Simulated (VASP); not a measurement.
The system is PdPt.

```xyz
2
Lattice="1.3834 0.7987 4.5604 -1.3834 0.7987 4.5604 0.0000 -1.5974 4.5604" Properties=species:S:1:pos:R:3 pbc="T T T"
Pt    0.0000    0.0000    6.8406
Pd    0.0000    0.0000    0.0000
```

The cell comes from a database or a generator and needn't be the stable form of this composition.

* Program: VASP 6.6.1
* Task: relaxation of cell and atoms
* Functional: PBEsol
* Dispersion: D4
* Potentials or basis: VASP PAW PBE potentials, release 64 (Pt, Pd)
* Cutoff: 600 eV
* k mesh: 11 × 11 × 11
* Occupations: fermi-dirac, width 0.05 eV
* Spin: no spin polarisation

At the start: pressure -9.8 GPa; volume 15.12 Å³/atom.

Problem. How do energy, volume and symmetry change on relaxing?

Solution. Over 9 steps the energy falls by 20.4 meV/atom and the volume is 14.50 Å³/atom (-4.1 %); space group R-3m (No. 166, to 0.05 Å).

The path:
```tsv
step	energy change (eV)	largest force (eV/Å)	pressure (GPa)	volume (Å³)
1	0.0000	0.0000	-9.80	30.23
2	0.2010	0.0000	32.50	26.36
3	-0.0397	0.0000	-0.29	29.04
4	-0.0398	0.0000	0.02	29.00
5	-0.0398	0.0000	0.24	28.98
6	-0.0408	0.0000	0.24	28.97
7	-0.0408	0.0000	0.23	28.97
8	-0.0407	0.0000	-0.47	29.05
9	-0.0408	0.0000	0.01	29.00
```

Final structure:
```
CELL_PARAMETERS angstrom
1.36947 0.79066 4.46318
-1.36947 0.79066 4.46318
0.00000 -1.58133 4.46318
ATOMIC_POSITIONS crystal
Pt 0.50000 0.50000 0.50000
Pd 0.00000 0.00000 0.00000
```

Caveat: the PAW data sets were made with another functional, which shifts forces and pressure a little; pairwise dispersion overbinds metals, which lowers pressure and volume.

The PBEsol+D4 cell relaxation behind this (2 atoms in its input) took 8.1 min (wall time) on one MPI rank of Intel Xeon 6975P-C (Granite Rapids). Command: `mpirun -np 1 vasp_std > vasp.out`. The host was shared with other jobs.
